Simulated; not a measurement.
Crystal: Ta2CN.

```xyz
4
Lattice="3.1468 0.0000 0.0000 0.0000 3.1468 0.0000 0.0000 0.0000 4.4577" Properties=species:S:1:pos:R:3 pbc="T T T"
Ta    1.5734    1.5734    2.2288
Ta    0.0000    0.0000    0.0000
N     1.5734    1.5734    0.0000
C     0.0000    0.0000    2.2288
```

The cell comes from a database or a generator and needn't be the stable form of this composition.

* Program: an electronic-structure code
* Task: single point
* Functional: PBE
* Potentials or basis: built-in PAW
* Cutoff: 420 eV (not typed: the program's choice for these potentials)
* k mesh: 8 × 8 × 6
* Occupations: fermi-dirac, width 0.05 eV
* Spin: no spin polarisation

On this cell: pressure -1.6 GPa; largest force under 0.003 eV/Å; band gap on the k mesh none (metal or under the smearing width).

The same run follows on a disturbed copy (atoms moved at random, drawn with an rms of 0.05 Å):

```
Ta N C
1.0
     3.14677    0.00000    0.00000
     0.00000    3.14677    0.00000
     0.00000    0.00000    4.45770
Ta N C
2 1 1
Direct
  0.51353 0.50333 0.50020
  0.00263 0.01421 0.00434
  0.50680 0.49791 0.00964
  0.00518 0.99215 0.50419
```

What does the disturbed cell give?

The energy (extrapolated to zero smearing) moves by +8.3 meV/atom; pressure -1.0 GPa; largest force 0.580 eV/Å; band gap on the k mesh none (metal or under the smearing width).

Forces on the atoms (eV/Å):
```
Ta  -0.351 -0.338  0.316
Ta   0.167 -0.535 -0.061
N   -0.098  0.381 -0.332
C    0.282  0.491  0.078
```

Stress tensor (GPa, compression positive):
```
-0.85  0.02 -0.01
 0.02 -0.73  0.08
-0.01  0.08 -1.52
```

Run times: of two timed runs behind this (PBE single point; inputs of 4 atoms), the shorter took 1.5 s of wall time and the longer 5.2 s, on 2 threads of AMD EPYC 7B13 (Zen 3). Launch command: `dft run input.yaml --threads 2 --pin off --max-ram 5120MiB --backend cpu --events-out ev --progress --plain --runs-dir out`. The hosts were shared, and the program was a development build.
